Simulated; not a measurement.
Write the native input for the program that does the following.

| Quantity | Value |
| --- | --- |
| Task | relaxation of cell and atoms |
| Functional | PBEsol |
| Potentials or basis | all-electron LAPW, scalar-relativistic |
| Basis error allowed | 0.001 eV/atom |
| k mesh | 9 × 9 × 9 |
| Occupations | fermi-dirac, width 0.05 eV |
| Spin | no spin polarisation |
| Target pressure | 30 GPa |

Crystal: I.

```
CELL_PARAMETERS angstrom
0.00000 2.36560 3.90984
2.19225 0.00000 3.90984
2.19225 2.36560 0.00000
ATOMIC_POSITIONS crystal
I 0.00000 0.00000 0.00000
```

These files were run (other wordings do the same):

input.yaml

```yaml
crystal:
  lattice:
    - [0.0, 2.3656004428, 3.9098401324]
    - [2.1922454667, 0.0, 3.9098401324]
    - [2.1922454667, 2.3656004428, 0.0]
  atoms:
    - { symbol: I, position: [0.0, 0.0, 0.0] }
kpoints:
  mp_grid: { grid: [9, 9, 9] }
scf:
  occupations: { method: fermi_dirac, width: 0.05 }
hamiltonian:
  xc: pbesol
  pseudopotentials: { kind: all_electron, lapw: { basis_error: 0.001 } }
output:
  forces: true
  stress: true
relax:
  f_tol: 0.02
  max_steps: 60
  cell: { p_target: 30 }
```

Potentials or basis: all-electron LAPW, scalar-relativistic.

Run with:

```sh
$ dft run input.yaml --threads 1 --pin off --max-ram 3072MiB --backend cpu --events-out ev --progress --plain --runs-dir out
```

It gave:

| Item | Value |
| --- | --- |
| Relaxed volume | 22.54 Å³/atom |
| Relaxed cell | a = 3.298 Å, b = 3.298 Å, c = 2.981 Å, α = 63.13°, β = 63.13°, γ = 53.73° |
| Space group after relaxing (to 0.05 Å) | I4/mmm (No. 139) |
| Energy change on relaxing (the enthalpy is what falls) | +816.8 meV/atom |
| Ionic steps | 16 |
| Pressure after relaxing | 30.0 GPa |
| Band gap on the k mesh | none (metal or under the smearing width) |

Caveat: the volume moved by over 15 %; an odd number of electrons without spin polarisation forces a metal; a magnetic or distorted state may lie lower.

Run time: 5 min on 1 thread of Intel(R) Xeon(R) Processor @ 2.50GHz (Skylake/Cascade Lake), on a shared host, peak memory 0.35 GiB.
